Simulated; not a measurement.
# Varying the input for MoF3

All trials start from this input:

```yaml
crystal:
  lattice:
    - [4.10399882, 0.0, 0.0]
    - [0.0, 4.10399882, 0.0]
    - [0.0, 0.0, 4.10399882]
  atoms:
    - { symbol: Mo, position: [0.0, 0.0, 0.0], spin: 1.0 }
    - { symbol: F, position: [0.0, 0.5, 0.0] }
    - { symbol: F, position: [0.5, 0.0, 0.0] }
    - { symbol: F, position: [0.0, 0.0, 0.5] }
basis:
  ecutwfc: 420
kpoints:
  mp_grid: { grid: [4, 4, 4] }
hamiltonian:
  xc: pbe
scf:
  occupations: { method: gaussian, width: 0.1 }
  lower_state_search: "off"
output:
  forces: true
  stress: true
  eigenvalues: true
  populations: true
magnetization:
  spin_polarized: true
```

Command:

```bash
dft run input.yaml --threads 1 --pin off --max-ram 1331MiB --backend cpu --events-out ev --progress --plain --runs-dir out
```

The run converges in 14 SCF iterations on 10 irreducible k-points: pressure 1.88 GPa, gap on the sampled k-points 0.43 eV, cell moment 3.00 μB.

Settings here are deliberately varied, not converged. Each trial's input is given as a difference from the reference's; energies are extrapolated to zero smearing where there is one, and pressure is positive in compression. Charged cells sit in a uniform background, and their pressures hang on that convention.

**Question.** Trial 1:

```diff
 crystal:
   atoms:
-    - { symbol: Mo, position: [0.0, 0.0, 0.0], spin: 1.0 }
+    - { symbol: Mo, position: [0.0, 0.0, 0.0], spin: -0.5 }
-basis:
-  ecutwfc: 420
+basis: {}
 kpoints:
-  mp_grid: { grid: [4, 4, 4] }
+  mp_grid: { kspacing: 1.1 }
+  band_path: { path: [[0, 0, 0], [0.5, 0, 0], [0.5, 0.5, 0.5]], npoints: 8 }
 scf:
-  occupations: { method: gaussian, width: 0.1 }
+  occupations: { method: tetrahedron_uncorrected }
```

What happens?

**Answer.** The run converges in 16 SCF iterations on 4 irreducible k-points: energy 94.4 meV per atom above the reference, pressure 3.18 GPa, gap on the sampled k-points 0.41 eV, cell moment -3.00 μB. It warns that the printed bands weren't solved further after the SCF.

**Question.** Trial 2 (volume scaled):

```diff
 crystal:
   lattice:
-    - [4.10399882, 0.0, 0.0]
-    - [0.0, 4.10399882, 0.0]
-    - [0.0, 0.0, 4.10399882]
+    - [4.3490014023, 0.0, 0.0]
+    - [0.0, 4.3490014023, 0.0]
+    - [0.0, 0.0, 4.3490014023]
   atoms:
-    - { symbol: Mo, position: [0.0, 0.0, 0.0], spin: 1.0 }
+    - { symbol: Mo, position: [0.0, 0.0, 0.0] }
 scf:
-  occupations: { method: gaussian, width: 0.1 }
-  lower_state_search: "off"
+  occupations: { method: gaussian, width: 0.0021 }
 output:
-  populations: true
-magnetization:
-  spin_polarized: true
```

How does this run end?

**Answer.** The run converges in 9 SCF iterations on 10 irreducible k-points: energy 368 meV per atom above the reference, pressure -13.89 GPa, no gap.

**Question.** 

```diff
 crystal:
   atoms:
-    - { symbol: Mo, position: [0.0, 0.0, 0.0], spin: 1.0 }
+    - { symbol: Mo, position: [0.0, 0.0, 0.0], spin: 1.87 }
 kpoints:
-  mp_grid: { grid: [4, 4, 4] }
+  mp_grid: { kspacing: 0.51 }
 hamiltonian:
+  hubbard: { sites: [{ species: Mo, l: d, u: 4.6, j: 0.31 }] }
+  dispersion: d4
 scf:
-  occupations: { method: gaussian, width: 0.1 }
+  occupations: { method: tetrahedron_uncorrected }
+  max_iter: 30
+  convergence: { dr2_threshold: "1e-5 eV" }
```

What does the program give?

**Answer.** The run converges in 14 SCF iterations on 10 irreducible k-points: pressure 3.16 GPa, gap on the sampled k-points 2.75 eV, cell moment 3.00 μB. It warns that the printed bands weren't solved further after the SCF; that the SCF threshold is loose for the forces; that the SCF threshold is loose for the stress. Under a U the state reached may not be the lowest.

**Question.** Trial 4 (origin moved):

```diff
 crystal:
   atoms:
-    - { symbol: Mo, position: [0.0, 0.0, 0.0], spin: 1.0 }
-    - { symbol: F, position: [0.0, 0.5, 0.0] }
-    - { symbol: F, position: [0.5, 0.0, 0.0] }
-    - { symbol: F, position: [0.0, 0.0, 0.5] }
+    - { symbol: Mo, position: [0.814, 0.608, 0.229], spin: 1.87 }
+    - { symbol: F, position: [0.814, 1.108, 0.229] }
+    - { symbol: F, position: [1.314, 0.608, 0.229] }
+    - { symbol: F, position: [0.814, 0.608, 0.729] }
 basis:
-  ecutwfc: 420
+  ecutwfc: 600
 kpoints:
-  mp_grid: { grid: [4, 4, 4] }
+  mp_grid: { grid: [2, 2, 2] }
 scf:
+  n_extra_bands: 5
```

How does this run end?

**Answer.** The run converges in 13 SCF iterations on 4 irreducible k-points: energy 66.2 meV per atom above the reference, pressure -3.49 GPa, no gap, cell moment 1.50 μB.

**Question.** Trial 5:

```diff
 crystal:
   atoms:
-    - { symbol: Mo, position: [0.0, 0.0, 0.0], spin: 1.0 }
+    - { symbol: Mo, position: [0.0, 0.0, 0.0], spin: 1.87 }
+total_charge: -1
 basis:
-  ecutwfc: 420
+  ecutwfc: "23 Ry"
 kpoints:
-  mp_grid: { grid: [4, 4, 4] }
+  mp_grid: { grid: [1, 1, 1], shift: [0, 0, 0.5] }
 hamiltonian:
-  xc: pbe
+  xc: r2scan
 scf:
-  occupations: { method: gaussian, width: 0.1 }
+  occupations: { method: cold, width: "0.005 Ry" }
```

What does the program give?

**Answer.** The run converges in 16 SCF iterations on 1 irreducible k-point: pressure 8.38 GPa (with the neutralising background of the charged cell), gap on the sampled k-points 1.75 eV, cell moment 2.00 μB. It warns that the cutoff lies under the recommended one, 500 eV for these potentials; that the state wasn't tested for a lower one.

**Question.** Trial 6:

```diff
 crystal:
   atoms:
-    - { symbol: Mo, position: [0.0, 0.0, 0.0], spin: 1.0 }
+    - { symbol: Mo, position: [0.0, 0.0, 0.0], spin: 1.87 }
 kpoints:
-  mp_grid: { grid: [4, 4, 4] }
+  mp_grid: { kspacing: 0.99 }
 hamiltonian:
-  xc: pbe
+  xc: blyp
 scf:
-  occupations: { method: gaussian, width: 0.1 }
+  occupations: { method: fermi_dirac, width: "1000 K" }
+  max_iter: 40
```

What happens?

**Answer.** The run converges in 13 SCF iterations on 4 irreducible k-points: pressure -0.62 GPa, no gap, cell moment 1.51 μB.

Wall-clock times with 4 atoms in the input: BLYP single point, 4.2 s; r2SCAN single point, 5.3 s; PBE single point (4 runs), 2.6 to 6.7 s each; PBE+D4+U single point, 8.7 s. They ran on one thread (processor not recorded). Each time covers all that its run computed. The program was a development build.
